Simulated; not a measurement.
**How much do the gradients of LiAlSiO4 depend on the method?**

Cell: a COD entry, ions relaxed with PBE at fixed cell.

Space group R3:H (No. 146); a = 13.5320, c = 9.0440 Å, γ = 120.00°.

| site | Wyckoff | site symmetry | x | y | z |
| --- | --- | --- | --- | --- | --- |
| Li1 | 9b | 1 | 0.9832 | 0.1894 | 0.2494 |
| Li4 | 9b | 1 | 0.0206 | 0.8104 | 0.7523 |
| Al7 | 9b | 1 | 0.1368 | 0.4519 | 0.5842 |
| Al10 | 9b | 1 | 0.7916 | 0.9884 | 0.4175 |
| Si13 | 9b | 1 | 0.8629 | 0.5461 | 0.4168 |
| Si16 | 9b | 1 | 0.2086 | 0.0110 | 0.5834 |
| O19 | 9b | 1 | 0.9144 | 0.1233 | 0.4415 |
| O22 | 9b | 1 | 0.0977 | 0.8820 | 0.5673 |
| O25 | 9b | 1 | 0.9321 | 0.1325 | 0.7407 |
| O28 | 9b | 1 | 0.0675 | 0.8672 | 0.2435 |
| O31 | 9b | 1 | 0.2302 | 0.7792 | 0.7324 |
| O34 | 9b | 1 | 0.7620 | 0.2141 | 0.2778 |
| O37 | 9b | 1 | 0.0023 | 0.3250 | 0.5841 |
| O40 | 9b | 1 | 0.9883 | 0.6628 | 0.4164 |

One atom of each set is listed; the run and its k-mesh use a cell of 42 atoms with edges of 8.37, 8.37, 8.37 Å.

First run. All values are calculated (DFT, PBE, plane waves and PAW, scalar-relativistic, 420 eV cutoff, Γ-centred 4×4×4 k-points, Fermi–Dirac smearing 0.02 eV), not measured.

| site | V_zz (10²¹ V/m²) | η |
| --- | --- | --- |
| Li1 | -0.048 | 0.81 |
| Li4 | 0.082 | 0.64 |
| Al7 | -0.84 | 0.97 |
| Al10 | -0.73 | 0.95 |
| Si13 | 0.56 | 0.93 |
| Si16 | -0.80 | 0.95 |
| O19 | 6.58 | 0.49 |
| O22 | 6.38 | 0.52 |
| O25 | 6.29 | 0.70 |
| O28 | 6.35 | 0.65 |
| O31 | 6.47 | 0.63 |
| O34 | 6.85 | 0.49 |
| O37 | 6.46 | 0.66 |
| O40 | 6.64 | 0.62 |

Second run. The same atoms and settings, except that the functional is r2SCAN and the cutoff is 500 eV.

Q: Given the first result, estimate the second.

A: 

```json
{"site": "Li1", "V_zz": "-0.048", "η": "0.85", "change of V_zz": "0.00"}
{"site": "Li4", "V_zz": "0.083", "η": "0.64", "change of V_zz": "0.00"}
{"site": "Al7", "V_zz": "-0.80", "η": "0.98", "change of V_zz": "+0.04"}
{"site": "Al10", "V_zz": "-0.70", "η": "0.96", "change of V_zz": "+0.03"}
{"site": "Si13", "V_zz": "0.54", "η": "0.89", "change of V_zz": "-0.02"}
{"site": "Si16", "V_zz": "-0.79", "η": "0.96", "change of V_zz": "+0.01"}
{"site": "O19", "V_zz": "6.48", "η": "0.47", "change of V_zz": "-0.10"}
{"site": "O22", "V_zz": "6.28", "η": "0.51", "change of V_zz": "-0.10"}
{"site": "O25", "V_zz": "6.21", "η": "0.68", "change of V_zz": "-0.08"}
{"site": "O28", "V_zz": "6.26", "η": "0.63", "change of V_zz": "-0.09"}
{"site": "O31", "V_zz": "6.33", "η": "0.62", "change of V_zz": "-0.14"}
{"site": "O34", "V_zz": "6.74", "η": "0.47", "change of V_zz": "-0.11"}
{"site": "O37", "V_zz": "6.40", "η": "0.66", "change of V_zz": "-0.06"}
{"site": "O40", "V_zz": "6.59", "η": "0.62", "change of V_zz": "-0.05"}
```

The largest change of V_zz is on O31, from 6.47 to 6.33. In per cent, |V_zz| changes by -5 to -4 on Al, -4 to -1 on Si, -2 to -1 on O (all sites that start above 0.5).

For the first run: With these PAW files V_zz is typically within 2 to 3 % of all-electron values, but misses above 10 % occur on Li.
For the second run: The largest force is 0.3 eV/Å, so the atoms aren't at the calculated equilibrium and relaxing them would move these values. With these PAW files V_zz is typically within 2 to 3 % of all-electron values, but misses above 10 % occur on Al, Li.

Time and hardware: of two timed runs behind this (inputs of 42 atoms), the shorter needed 5.3 min of wall time and the longer 6.3 min, on one thread of Arm Neoverse V2. Launch command: `dft run input.yaml --threads 1 --pin off --max-ram 3072MiB --backend cpu --events-out ev --progress --plain --runs-dir out`. The hosts were shared, so the times are rough. The program was a development build.
